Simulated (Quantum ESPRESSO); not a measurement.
# TiAu under changes of volume

One of the cells (17.588 Å³/atom); the others are scaled copies at fixed shape and fractional positions:

```
Au Ti
1.0
     2.98648    0.00000    0.00000
    -1.49324    2.58636    0.00000
     0.00000    0.00000    4.55402
Au Ti
1 1
Direct
  0.33333 0.66667 0.50000
  0.00000 0.00000 0.00000
```

Measurements of this composition are mostly on another form, of space group No. 51.

```yaml
Program: Quantum ESPRESSO 7.5
Functional: PBEsol
Potentials_or_basis: GBRV 1.5 PBEsol
Cutoff: 612 eV
Density_cutoff: 4898 eV
k_mesh: 10 × 10 × 6
Occupations: fermi-dirac, width 0.05 eV
Spin: no spin polarisation
```

| volume (Å³/atom) | energy over the lowest point (meV/atom) | pressure (GPa) |
| --- | --- | --- |
| 16.533 | 0.00 | 0.7 |
| 16.884 | 2.01 | -2.4 |
| 17.236 | 10.39 | -5.1 |
| 17.588 | 24.38 | -7.5 |
| 17.940 | 43.28 | -9.6 |
| 18.291 | 66.50 | -11.5 |
| 18.643 | ? | ? |

Task: What does the run at 18.643 Å³/atom give?

Result: Energy over the lowest point 93.53 meV/atom; pressure -13.1 GPa.

Worked out: A Birch-Murnaghan fit of order 3 (a polynomial in V^(-2/3)) to the other rows has its minimum at 16.60 Å³/atom with B0 = V·E''(V) = 151 GPa and B' = 4.9 at fixed shape and positions, which overstates the stiffness. It gives 93.59 meV/atom at 18.643 Å³/atom, against the run's 93.53, and -dE/dV = -13.1 GPa, against -13.1.

Energies are extrapolated to zero smearing.

Timing: 7 timed runs behind this (PBEsol single point; inputs of 2 atoms) took 17 to 21 s of wall time each (median 19 s), on 2 MPI ranks of Arm Neoverse V2. Launch command: `OMP_NUM_THREADS=1 mpirun -n 2 pw.x -nk 2 -in pw.in > pw.out`. The hosts were shared with other jobs, which can slow a run.
